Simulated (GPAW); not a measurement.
# LaBi (Fm-3m) in GPAW: notebook

The runs below take LaBi through equation of state, band structure, with PBE+D4, TASK, LDA, r2SCAN+D3(BJ), LDA+U.

Program: GPAW 26.7.0. These are calculated values, not measurements. Logs are shortened: lines on timing, memory, paths and dates and some standing lists are left out, and cuts for length are marked. The log counts tension as positive stress, the text compression.

**What was measured.**

“Tuning the electronic and the crystalline structure of LaBi by pressure”, 2016, arxiv:1607.03560 reports, for a powder of LaBi: bulk modulus 52 ± 1 GPa.

The results are compared with them further down.

## (1) The structure

Symmetry: Fm-3m, No. 225, cubic system. Conventional cell: a = 6.565 Å, b = 6.565 Å, c = 6.565 Å, α = 90.00°, β = 90.00°, γ = 90.00°. Around Bi (site symmetry m-3m) lie 6 La at 3.28 Å. La (site symmetry m-3m) has 6 Bi at 3.28 Å as nearest neighbours.

## (2) Equation of state, PBE+D4

Contents of run.py:

```python
from ase.calculators.mixing import SumCalculator
from ase.eos import EquationOfState
from ase.io import Trajectory, read
from ase.units import GPa
from dftd4.ase import DFTD4
from gpaw import GPAW, PW

atoms = read('LaBi.cif')

traj = Trajectory('eos.traj', 'w')
volumes, energies = [], []
for x in [0.94, 0.96, 0.98, 1.0, 1.02, 1.04, 1.06]:
    a = atoms.copy()
    a.set_cell(atoms.cell * x**(1 / 3), scale_atoms=True)
    calc = GPAW(mode=PW(800),
                xc='PBE',
                kpts={'size': (6, 6, 6), 'gamma': True},
                occupations={'name': 'fermi-dirac', 'width': 0.05},
                nbands=27,
                convergence={'density': 1e-05, 'energy': 1e-05},
                maxiter=150,
                txt=f'eos-{x:.2f}.txt')
    a.calc = SumCalculator([calc, DFTD4(method='pbe')])
    energies.append(a.get_potential_energy())
    volumes.append(a.get_volume())
    p = -a.get_stress()[:3].mean() / GPa
    calc.write(f'eos-{x:.2f}.gpw')
    traj.write(a)
    print(f'{x:.2f} {volumes[-1]:10.4f} A^3 {energies[-1]:14.6f} eV {p:9.3f} GPa', flush=True)

v0, e0, B = EquationOfState(volumes, energies, eos='birchmurnaghan').fit()
print(f'V0 = {v0:.4f} A^3, E0 = {e0:.6f} eV, B0 = {B / GPa:.2f} GPa')
```

Contents of LaBi.cif:

```cif
data_LaBi
_cell_length_a 4.64215602
_cell_length_b 4.64215602
_cell_length_c 4.64215602
_cell_angle_alpha 60.00000000
_cell_angle_beta 60.00000000
_cell_angle_gamma 60.00000000
_space_group_name_H-M_alt 'P1'
_space_group_name_Hall 'P 1'
_space_group_IT_number 1
loop_
_space_group_symop_operation_xyz
'x,y,z'
loop_
_atom_site_label
_atom_site_type_symbol
_atom_site_symmetry_multiplicity
_atom_site_Wyckoff_symbol
_atom_site_fract_x
_atom_site_fract_y
_atom_site_fract_z
_atom_site_occupancy
Bi1 Bi 1 a 0.5000000000 0.5000000000 0.5000000000 1
La1 La 1 a 0.0000000000 0.0000000000 0.0000000000 1
```

Potentials or basis: GPAW PAW data sets (gpaw-data 1.2.1), pw.

The run is started by

```console
$ OMP_NUM_THREADS=1 python run.py
```

The program printed:

```text
__  _  _
 | _ |_)|_||  |
 |__||  | ||/\| - 26.7.0

Input parameters:
  mode=PW(ecut=800.0),
  convergence={'density': 1e-05, 'energy': 1e-05},
  kpts=MonkhorstPack(size=(6, 6, 6), gamma=True),
  maxiter=150,
  nbands=27,
  occupations=Occupations(name='fermi-dirac', width=0.05),
  xc=XC(name='PBE')

Diagonalizing LCAO Hamiltonian
Converting LCAO to pw mode

                    Bi

       La

Atoms  # Å, Bohr magnetons
|   | symbol |        x |        y |        z |    initial magnetic moments |
|---|--------|----------|----------|----------|-----------------------------|
| 0 |     Bi | 4.547392 | 2.625438 | 1.856465 | ( 0.0000,  0.0000,  0.0000) |
| 1 |     La | 0.000000 | 0.000000 | 0.000000 | ( 0.0000,  0.0000,  0.0000) |

Unit cell  # Å
| periodic |        x |        y |        z |  lengths |    angles |
|----------|----------|----------|----------|----------|-----------|
|      yes | 4.547392 | 0.000000 | 0.000000 | 4.547392 | 60.000000 |
|      yes | 2.273696 | 3.938157 | 0.000000 | 4.547392 | 60.000000 |
|      yes | 2.273696 | 1.312719 | 3.712930 | 4.547392 | 60.000000 |

Number of symmetries: 48
Symmetry operations  # r_c * U_cc + t_c -> r_c
|    | kind |            matrix            |
|----|------|------------------------------|
|  0 |  σ   |  1, 0, 0,  1, 0,-1,  1,-1, 0 |
|  1 |  C2  |  1, 0, 0,  1,-1, 0,  1, 0,-1 |
|  2 |  E   |  1, 0, 0,  0, 1, 0,  0, 0, 1 |
|  3 |  σ   |  1, 0, 0,  0, 0, 1,  0, 1, 0 |
|  4 |  C4  |  1, 0,-1,  1, 0, 0,  1,-1, 0 |
|  5 |  S6  |  1, 0,-1,  1,-1, 0,  1, 0, 0 |
|  6 |  σ   |  1, 0,-1,  0, 1,-1,  0, 0,-1 |
|  7 |  C3  |  1, 0,-1,  0, 0,-1,  0, 1,-1 |
|  8 |  S6  |  1,-1, 0,  1, 0, 0,  1, 0,-1 |
|  9 |  C4  |  1,-1, 0,  1, 0,-1,  1, 0, 0 |
| 10 |  C3  |  1,-1, 0,  0,-1, 1,  0,-1, 0 |
| 11 |  σ   |  1,-1, 0,  0,-1, 0,  0,-1, 1 |
| 12 |  σ   |  0, 1, 0,  1, 0, 0,  0, 0, 1 |
| 13 |  C4  |  0, 1, 0,  0, 1,-1, -1, 1, 0 |
| 14 |  C3  |  0, 1, 0,  0, 0, 1,  1, 0, 0 |
| 15 |  S6  |  0, 1, 0, -1, 1, 0,  0, 1,-1 |
| 16 |  C2  |  0, 1,-1,  1, 0,-1,  0, 0,-1 |
| 17 |  σ   |  0, 1,-1,  0, 1, 0, -1, 1, 0 |
| 18 |  S4  |  0, 1,-1,  0, 0,-1,  1, 0,-1 |
| 19 |  C4  |  0, 1,-1, -1, 1, 0,  0, 1, 0 |
| 20 |  C3  |  0, 0, 1,  1, 0, 0,  0, 1, 0 |
| 21 |  σ   |  0, 0, 1,  0, 1, 0,  1, 0, 0 |
| 22 |  S6  |  0, 0, 1,  0,-1, 1, -1, 0, 1 |
| 23 |  C4  |  0, 0, 1, -1, 0, 1,  0,-1, 1 |
| 24 |  S4  |  0, 0,-1,  1, 0,-1,  0, 1,-1 |
| 25 |  C3  |  0, 0,-1,  0, 1,-1,  1, 0,-1 |
| 26 |  C2  |  0, 0,-1,  0,-1, 0, -1, 0, 0 |
| 27 |  S6  |  0, 0,-1, -1, 0, 0,  0,-1, 0 |
| 28 |  S4  |  0,-1, 1,  1,-1, 0,  0,-1, 0 |
| 29 |  C4  |  0,-1, 1,  0, 0, 1, -1, 0, 1 |
| 30 |  C2  |  0,-1, 1,  0,-1, 0,  1,-1, 0 |
| 31 |  σ   |  0,-1, 1, -1, 0, 1,  0, 0, 1 |
| 32 |  C3  |  0,-1, 0,  1,-1, 0,  0,-1, 1 |
| 33 |  S6  |  0,-1, 0,  0, 0,-1, -1, 0, 0 |
| 34 |  S4  |  0,-1, 0,  0,-1, 1,  1,-1, 0 |
| 35 |  C2  |  0,-1, 0, -1, 0, 0,  0, 0,-1 |
| 36 |  C2  | -1, 1, 0,  0, 1, 0,  0, 1,-1 |
| 37 |  S6  | -1, 1, 0,  0, 1,-1,  0, 1, 0 |
| 38 |  S4  | -1, 1, 0, -1, 0, 1, -1, 0, 0 |
| 39 |  C3  | -1, 1, 0, -1, 0, 0, -1, 0, 1 |
| 40 |  S6  | -1, 0, 1,  0, 0, 1,  0,-1, 1 |
| 41 |  C2  | -1, 0, 1,  0,-1, 1,  0, 0, 1 |
| 42 |  C3  | -1, 0, 1, -1, 1, 0, -1, 0, 0 |
| 43 |  S4  | -1, 0, 1, -1, 0, 0, -1, 1, 0 |
| 44 |  C2  | -1, 0, 0,  0, 0,-1,  0,-1, 0 |
| 45 |  i   | -1, 0, 0,  0,-1, 0,  0, 0,-1 |
| 46 |  σ   | -1, 0, 0, -1, 1, 0, -1, 0, 1 |
| 47 |  C2  | -1, 0, 0, -1, 0, 1, -1, 1, 0 |

BZ-sampling:
  Number of BZ points: 216
  Number of IBZ points: 16

  Monkhorst-Pack size: [6, 6, 6]
  Monkhorst-Pack shift: [0.08333333333333333, 0.08333333333333333, 0.08333333333333333]

K-points  # in reciprocal-cell coordinates
|     |                                coordinates |     weight |
|-----|--------------------------------------------|------------|
|   0 | (  0.00000000,   0.00000000,   0.00000000) | 0.00462963 |
|   1 | (  0.16666667,   0.16666667,   0.00000000) | 0.02777778 |
|   2 | (  0.16666667,   0.16666667,   0.16666667) | 0.03703704 |
|   3 | (  0.33333333,   0.16666667,   0.16666667) | 0.05555556 |
|   4 | (  0.33333333,   0.33333333,  -0.33333333) | 0.05555556 |
|   5 | (  0.33333333,   0.33333333,   0.00000000) | 0.02777778 |
|   6 | (  0.33333333,   0.33333333,   0.16666667) | 0.11111111 |
|   7 | (  0.33333333,   0.33333333,   0.33333333) | 0.03703704 |
|   8 | (  0.50000000,   0.33333333,  -0.33333333) | 0.11111111 |
|   9 | (  0.50000000,   0.33333333,  -0.16666667) | 0.05555556 |
| ... |                                            |            |
|  15 | (  0.50000000,   0.50000000,   0.50000000) | 0.01851852 |

Plane wave coefficients: 3479
Cutoff: 800.0 eV

Spin-components: 1 (collinear spins)
Bands:           27
Projectors:      14
Spin-degeneracy: 2
Datatype:        complex128

Parallelization:
  kpt:    1
  domain: 1
  band:   1

Density:
  Valence electrons: 26.0
  Components: 1
  Grid points: [30 30 30]
  Charge: 0.0  # |e|

Potential:
  Grid points: [30 30 30]

species:
  Bi:
    name:    Bismuth
    Z:       83.0
    valence: 15
    core:    68
    charge:  0.0  # [|e|]
    compensation charges:
      type: gauss
      rc: 0.38  # [Å]
      lmax: 2
    cutoffs:
      filter: 2.23  # [Å]
      core: 2.33  # [Å]
    projectors
    | kind |    occ | energy [eV] | rcut [Å] |
    |------|--------|-------------|----------|
    |   6s |  2.000 |     -14.385 |    1.286 |
    |   6p |  3.000 |      -4.580 |    1.275 |
    |   5d | 10.000 |     -27.119 |    1.349 |
    |    s |        |      12.827 |    1.286 |
    |    p |        |      22.631 |    1.275 |
    |    d |        |       0.093 |    1.349 |

    Using partial waves for Bi as LCAO basis

  La:
    name:    Lanthanum
    Z:       57.0
    valence: 11
    core:    46
    charge:  0.0  # [|e|]
    compensation charges:
      type: gauss
      rc: 0.35  # [Å]
      lmax: 2
    cutoffs:
      filter: 1.17  # [Å]
      core: 2.19  # [Å]
    projectors
    | kind |    occ | energy [eV] | rcut [Å] |
    |------|--------|-------------|----------|
    |   5s |  2.000 |     -38.923 |    1.164 |
    |   6s |  2.000 |      -3.679 |    1.164 |
    |   5p |  6.000 |     -22.400 |    1.164 |
    |   6p |  0.000 |      -1.352 |    1.164 |
    |   5d |  1.000 |      -3.090 |    1.164 |
    |   4f |  0.000 |      -4.340 |    1.164 |
    |    d |        |      24.122 |    1.164 |
    |    f |        |      22.872 |    1.164 |

    Using partial waves for La as LCAO basis

Reference energy: -815961.505674  # eV

eigensolver:
  PPCG
  Converge bands: occupied
  niter=2

density mixing:
  MSR1-Mixer
  Pratt-step length: 0.05
  Maximum mixing coefficient: 0.75
  Old densities: 10
  SVD Regularization: 0.005
  Good broyden scale: 1.0
  Trust region scale: 1.0
  Backstep threshold: 4.0
  History deletion threshold: 6.0
  Fourier metric: weight=20.0, sigma=0.015

occupation numbers:
  Fermi-Dirac:
    width: 0.0500  # eV

poisson solver:
  ecut: 6400.0  # eV

xc functional:
  name: PBE with 2 nearest neighbor stencil

convergence criteria:
- Maximum integral of absolute [dens]ity change: 1e-05 electrons / valence electron
- Maximum [total energy] change in last 3 cyles: 1e-05 eV / valence electron
- Maximum integral of absolute [eigenst]ate change: 4e-08 eV^2 / valence electron
maximum number of iterations: 150

SCF iterations
|iter     | |      energy | eigst |  dens |
|---------|-|-------------|-------|-------|
|iter:   1| |  -11.467534 | -0.40 |       |
|iter:   2| |  -11.453510 | -2.98 | -1.36 |
|iter:   3| |  -11.411101 | -2.41 | -1.39 |
|iter:   4| |  -11.420311 | -3.32 | -2.01 |
|iter:   5| |  -11.423048 | -3.61 | -2.37 |
|iter:   6| |  -11.423329 | -4.65 | -2.97 |
|iter:   7| |  -11.423338 | -5.91 | -3.90 |
|iter:   8| |  -11.423339c| -6.79 | -4.36 |
|iter:   9| |  -11.423339c| -7.93c| -4.96 |
|iter:  10| |  -11.423339c| -8.38c| -5.51c|

Converged in 10 steps
Energy contributions relative to reference atoms: (reference = -815961.505674)

Energy contributions:
  Kinetic:          33.416409
  Coulomb:         -28.267693
  Zero:             -1.915870
  External:          0.000000
  Xc:              -14.653232
  Entropy:          -0.005906
  Spinorbit:         0.000000
  ----------------------------
  Free energy:     -11.426292
  Extrapolated:    -11.423339

dipole moment: (-58.179745, -33.590092, -23.751782)  # |e|*Ang

Fermi level: 8.375
Eigenvalues  # (at kpt = [0.000, 0.000, 0.000])
| band index |      eig [eV] | occ [0-2] |
|------------|---------------|-----------|
|          0 |       -24.069 |     2.000 |
|        ... |               |           |
|          2 |       -13.472 |     2.000 |
|          3 |       -13.426 |     2.000 |
|          4 |       -13.426 |     2.000 |
|          5 |       -13.426 |     2.000 |
|          6 |        -7.721 |     2.000 |
|          7 |        -7.721 |     2.000 |
[... 8 lines left out ...]
|         16 |        10.429 |     0.000 |
|         17 |        10.582 |     0.000 |
|        ... |               |           |
|         26 |        15.205 |     0.000 |

No gap
No difference between direct/indirect transitions

Stress tensor  # eV/Ang^3
|         x |         y |         z |
|-----------|-----------|-----------|
| -0.039476 |  0.000000 | -0.000000 |
|  0.000000 | -0.039476 |  0.000000 |
| -0.000000 |  0.000000 | -0.039476 |

# Writing to eos-0.94.gpw (mode='')
```

Run time: 3.2 min. Hardware: 1 thread of AMD EPYC 7R43 (Zen 3), shared host; peak memory 0.54 GiB.

What came out:

- Equilibrium volume: 35.74 Å³/atom
- Bulk modulus: 52 GPa
- Pressure derivative of the bulk modulus: 4.0

Energy against volume, from the lowest point:
| volume (Å³/atom) | energy (meV/atom) |
| --- | --- |
| 33.246 | 31.05 |
| 33.954 | 15.09 |
| 34.661 | 4.99 |
| 35.368 | 0.11 |
| 36.076 | 0.00 |
| 36.783 | 4.17 |
| 37.490 | 12.27 |

Caveat: one-centre terms of the f shell are cut off; spin-orbit coupling is left out, which moves the levels of the heavy elements.

(Continued in part 2 of 4.)
